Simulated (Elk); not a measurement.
An Elk run on Yb with settings drawn from a wide range, so not all are converged; totals and levels move with the basis, and no second program has checked them. Method: Elk 11.2.3 with local patches, DFT, PBEsol, all-electron APW+lo, Dirac cores, scalar-relativistic bands. Elk's input is in atomic units.

Command: `OMP_NUM_THREADS=1 elk` The run took 47 s on 1 thread of Arm Neoverse N1, on a shared host, peak memory 0.07 GiB.

```
tasks
  0
  110
  115
  10

xctype
  22

rgkmax
  6

gmaxvr
  14

lmaxapw
  9

lmaxo
  8

lmaxi
  2

nrmtscf
  2

nempty
  6

epspot
  1e-07

epsengy
  1e-05

maxscl
  60

swidth
  0.0005

stype
  3

lradstp
  2

mixtype
  3

hmaxvr
  4

tforce
  .false.

sppath
  './'

avec
  0.00000000000 5.11423832967 5.11423832967
  5.11423832967 0.00000000000 5.11423832967
  5.11423832967 5.11423832967 0.00000000000

atoms
  1
  'Yb.in'
  1
  0.000000000000 0.000000000000 0.000000000000   0.000 0.000 0.000

ngridk
  10 10 10

wplot
  120 100 1
  -0.55 0.3
```

Muffin-tin radii in the species files: Yb 2.80 bohr.

Structure from Materials Project entry mp-162 (possibly hypothetical), not relaxed further. The listed cell was then made from it by scaling, straining or moving an atom.

Semilocal functionals without a Hubbard term describe localised f shells poorly; where the shell is localised, the real material differs.

No spin–orbit coupling, which matters for the heavy atoms here.

Problem. What does the run give?

Solution. It converged; total energy -14071.5182 Ha, charge error 0.0001 e; sphere charges Yb 68.16 e; gap none; Yb core levels 1s 61143.2, 2s 10351.2, 2p1/2 9873.1, 2p3/2 8826.6, 3s 2331.0, 3p1/2 2120.2, 3p3/2 1898.1, 3d3/2 1539.2, 3d5/2 1490.7, 4s 456.3, 4p1/2 371.1, 4p3/2 320.7, 4d3/2 180.5, 4d5/2 171.3 eV below the Fermi level; 21 SCF iterations.
